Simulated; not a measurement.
# Cu3Pt: equal strain of all cell vectors

The task here is to estimate one member of a computed series from the others.

Computed with an electronic-structure code (DFT PBEsol, scalar-relativistic, plane waves, PAW, unless a step's input says otherwise).

2 further runs of the same task are left out: 2 set aside as unsound or not needed.

### The structure to begin with

The structure is cubic, space group Pm-3m (No. 221). The conventional cell has a = 3.666 Å, b = 3.666 Å, c = 3.666 Å, α = 90.00°, β = 90.00°, γ = 90.00°. Around Cu (site symmetry 4/mmm) lie 8 Cu at 2.59 Å and 4 Pt at 2.59 Å. Pt (site symmetry m-3m) has 12 Cu at 2.59 Å in its first shell of neighbours.

Structure file:

```
CELL_PARAMETERS angstrom
3.66650 0.00000 0.00000
0.00000 3.66650 0.00000
0.00000 0.00000 3.66650
ATOMIC_POSITIONS crystal
Cu 0.00000 0.50000 0.50000
Cu 0.50000 0.00000 0.50000
Cu 0.50000 0.50000 0.00000
Pt 0.00000 0.00000 0.00000
```

It is the result of an earlier relaxation at this level (volume 12.32 Å³/atom; gap on the mesh: none (metal)).

The unstrained cell comes from an earlier run at this level (4 atoms, E(σ→0) -32150.6590 eV, gap none (metal)).

Set-up of the first run:

File input.yaml:

```yaml
crystal:
  lattice:
    - [3.5931670208, 0.0, 0.0]
    - [0.0, 3.5931670208, 0.0]
    - [0.0, 0.0, 3.5931670208]
  atoms:
    - { symbol: Cu, position: [0.0, 0.5, 0.5] }
    - { symbol: Cu, position: [0.5, 0.0, 0.5] }
    - { symbol: Cu, position: [0.5, 0.5, 0.0] }
    - { symbol: Pt, position: [0.0, 0.0, 0.0] }
basis:
  ecutwfc: 420
kpoints:
  mp_grid: { grid: [14, 14, 14] }
hamiltonian:
  xc: pbesol
scf:
  occupations: { method: gaussian, width: 0.1 }
output:
  forces: true
  stress: true
  eigenvalues: true
```

Started as:

```sh
> dft run input.yaml --threads 1 --pin off --max-ram 2560MiB --backend cpu --events-out ev --progress --plain --runs-dir out
```

Among the steps run: Strain -2.0 %; The cell strained by +2.0 %; Strain -4.0 %; At +4.0 %; The cell strained by -6.0 %; Strain +6.0 %.

One table of the session follows, with a row left open; its other results are not shown here.

Lengths are those of the vectors of the cell that was run; stresses in GPa:

```
strain (%)  ΔE (meV/atom)  a (Å)  b (Å)  c (Å)
      -6.0          321.0  3.447  3.447  3.447
      -4.0          131.3  3.520  3.520  3.520
      -2.0              ?      ?      ?      ?
      +0.0            0.0  3.666  3.666  3.666
      +2.0           25.1  3.740  3.740  3.740
      +4.0           93.3  3.813  3.813  3.813
      +6.0          194.4  3.886  3.886  3.886
```

Q: Estimate the row for strain (%) = -2.0 from the others.

Worked estimate for «ΔE (meV/atom)». A straight line through the neighbours (-4.0, 131.3) and (0.0, 0.0) gives 131.3 + (0.0 − 131.3) × (-2.0 + 4.0) / (0.0 + 4.0) = 65.7; a parabola fitted to 4 rows on both sides gives 29.9.

**Answer.** ΔE (meV/atom): 30.4; a (Å): 3.593; b (Å): 3.593; c (Å): 3.593. In «ΔE (meV/atom)» the line misses by +35.3 and the parabola by -0.5.

ΔE is over the unstrained cell. Stress in GPa, positive in compression, on the Cartesian axes of the input. 

Wall time of the runs with 4 atoms in the input: PBEsol single point (7 runs), 12 to 18 s each; PBEsol cell relaxation, 60 s. They ran on one thread of Arm Neoverse V1. This isn't a like-for-like benchmark. The hosts were shared with other jobs. The program was a development build.
